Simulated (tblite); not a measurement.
## BN: one setting at a time in tblite

Simulated with tblite 0.8.0. This is a test of settings. The cell began as a measured structure and was relaxed with r2SCAN in plane waves (unnamed code). All runs are without spin polarisation.

It is hexagonal, P6_3mc (No. 186); conventional cell a = 2.544 Å, c = 4.208 Å, 5.90 Å³ an atom. Around B lie 4 N at 1.56–1.58 Å; around N lie 4 B at 1.56–1.58 Å.

The base run uses GFN2-xTB on a cluster of 128 atoms.

```python
import json
from ase import Atoms
from ase.build import make_supercell
from ase.units import Bohr, GPa, Hartree
from tblite.interface import Calculator

atoms = Atoms(['B', 'B', 'N', 'N'],
              cell=[[2.54394931, 0.0, 0.0], [-1.27197466, 2.20312473, 0.0], [0.0, 0.0, 4.20781678]],
              scaled_positions=[[0.666666667, 0.333333333, 0.000203575], [0.333333333, 0.666666667, 0.500203575], [0.666666667, 0.333333333, 0.374796425], [0.333333333, 0.666666667, 0.874796425]],
              pbc=True)
cluster = make_supercell(atoms, [[4, 0, 0], [0, 4, 0], [0, 0, 2]])
calc = Calculator('GFN2-xTB', cluster.numbers, cluster.positions / Bohr, lattice=cluster.cell[:] / Bohr, periodic=cluster.pbc)
calc.set('temperature', 0.02 / Hartree)
calc.set('max-iter', 150)
res = calc.singlepoint()
levels = res.get('orbital-energies') * Hartree
nv = round(res.get('orbital-occupations').sum() / 2)
cells = len(cluster) // len(atoms)
out = {'energy_per_cell': res.get('energy') * Hartree / cells, 'homo': levels[nv - 1], 'lumo': levels[nv],
       'stress': (-res.get('virial') * Hartree / cluster.get_volume() / GPa).tolist(), 'charges': res.get('charges')[:len(atoms)].tolist(), 'electrons': 2 * nv / cells}
json.dump(out, open('results.json', 'w'))
for key, value in out.items():
    print(key, value)
```

Command: `python run.py`. It took 37 s on 1 thread of Arm Neoverse N1, with other jobs on the host, peak memory 0.13 GiB.

It converged with a gap of 6.89 eV and a pressure of 10.50 GPa (positive in compression). xTB was fitted to molecules, so gaps, charges and pressures of solids can be far off.

Each further run moved one setting: method (Hamiltonian); temperature (electronic temperature in eV); accuracy (scale of the thresholds); charge (charge of the whole cluster); cluster (size of the cluster in conventional cells). Changes are from the base run, which isn't itself converged in every setting; energies of another Hamiltonian, functional, basis or charge aren't compared, and those at a high electronic temperature are mostly its entropy term.

```json
{"setting": "method = IPEA1-xTB", "how it ended": "converged", "gap change (eV)": "0.81", "energy change (meV/atom)": "–", "pressure change (GPa)": "-59.86", "time (s)": "25"}
{"setting": "temperature = 0.1", "how it ended": "converged", "gap change (eV)": "0.00", "energy change (meV/atom)": "0.0", "pressure change (GPa)": "0.00", "time (s)": "37"}
{"setting": "accuracy = 0.01", "how it ended": "converged", "gap change (eV)": "0.00", "energy change (meV/atom)": "0.0", "pressure change (GPa)": "0.00", "time (s)": "37"}
{"setting": "charge = -2.0 (poor on purpose)", "how it ended": "converged", "gap change (eV)": "–", "energy change (meV/atom)": "–", "pressure change (GPa)": "–", "time (s)": "37"}
{"setting": "cluster = 1x1x1 (poor on purpose)", "how it ended": "converged", "gap change (eV)": "-1.08", "energy change (meV/atom)": "5290.0", "pressure change (GPa)": "145.46", "time (s)": "2.7"}
```

temperature = 0.1 changes nothing that matters here. accuracy = 0.01 changes nothing that matters here.
